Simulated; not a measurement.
## Te2Mo: the effect of functional

Crystal: Te2Mo.

```
Te Mo
1.0
     3.51820    0.00000    0.00000
    -1.75910    3.04685    0.00000
     0.00000    0.00000   13.97360
Te Mo
4 2
Cartesian
  1.7591 1.0156 5.2960
  0.0000 2.0312 12.2828
  1.7591 1.0156 1.6908
  0.0000 2.0312 8.6776
  1.7591 1.0156 10.4802
  0.0000 2.0312 3.4934
```

Alike in all runs:

* Program: an electronic-structure code
* Task: band structure
* Potentials or basis: all-electron LAPW, scalar-relativistic
* Basis error allowed: 0.002 eV/atom
* k mesh: 9 × 9 × 2
* Occupations: fermi-dirac, width 0.05 eV
* Spin: no spin polarisation

| functional | cutoff | gap on the mesh (eV) | pressure (GPa) | largest force (eV/Å) |
| --- | --- | --- | --- | --- |
| PBEsol | 242 eV (chosen from the basis error) | ? | ? | ? |
| LDA | 241 eV (chosen from the basis error) | 0.76 | -3.0 | 0.29 |
| r2SCAN | 242 eV (chosen from the basis error) | 0.89 | 2.2 | 0.08 |

Problem. What does the run with functional PBEsol give?

Solution. gap on the mesh 0.76 eV; pressure -1.1 GPa; largest force 0.09 eV/Å.

Caveats: spin-orbit coupling is left out, which moves the levels of the heavy elements; this functional lacks dispersion, which binds the layers, so the pressure and a relaxed spacing across them are unreliable (some runs).

A k mesh can miss the band edges.

Runs at the PBE level aren't shown here.

Wall-clock times with 6 atoms in the input: LDA band structure, 56 s; PBEsol band structure, 58 s; r2SCAN band structure, 68 s. They ran on 4 threads of AMD EPYC 7R43 (Zen 3). Launch command: `dft run input.yaml --threads 4 --pin off --max-ram 12288MiB --backend cpu --events-out ev --progress --plain --runs-dir out`. This isn't a like-for-like benchmark. The hosts were shared with other jobs. The program was a development build.
